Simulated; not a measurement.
Input and command of a calculation (plane waves; scalar-relativistic PAW potentials unless the input names others):

```yaml
crystal:
  lattice:
    - [3.8392276433, 0.0, 0.0]
    - [0.0, 3.8392276433, 0.0]
    - [0.0, 0.0, 4.7792241515]
  atoms:
    - { symbol: Ti, position: [0.5, 0.5, 0.5978931517] }
    - { symbol: Pb, position: [0.0, 0.0, 0.1567649457] }
    - { symbol: O, position: [0.0, 0.5, 0.486784711] }
    - { symbol: O, position: [0.5, 0.0, 0.486784711] }
    - { symbol: O, position: [0.5, 0.5, 0.9619724907] }
basis:
  ecutwfc: 420
kpoints:
  mp_grid: { grid: [8, 8, 6] }
hamiltonian:
  xc: pbe
scf:
  max_iter: 80
output:
  forces: true
  eigenvalues: true
  stress: true
```

```bash
dft run input.yaml --threads 1 --pin off --max-ram 2560MiB --backend cpu --events-out ev --progress --plain --runs-dir out
```

Task: What is wrong with this input?

Result: The program refuses it, because of no occupation method (scf.occupations: {"method": "gaussian", "width": 0.02} → not typed). With the sound run's settings it is accepted.

Abridged log:
```
Error: YAML parse error: `scf.occupations.method` is required: fixed only where the cell keeps a band gap throughout the run, explicit beside scf.occupations.values (under evaluate: without them), else a smearing such as fermi_dirac (scf.occupations.width is optional; its entry in the input reference gives the default)
```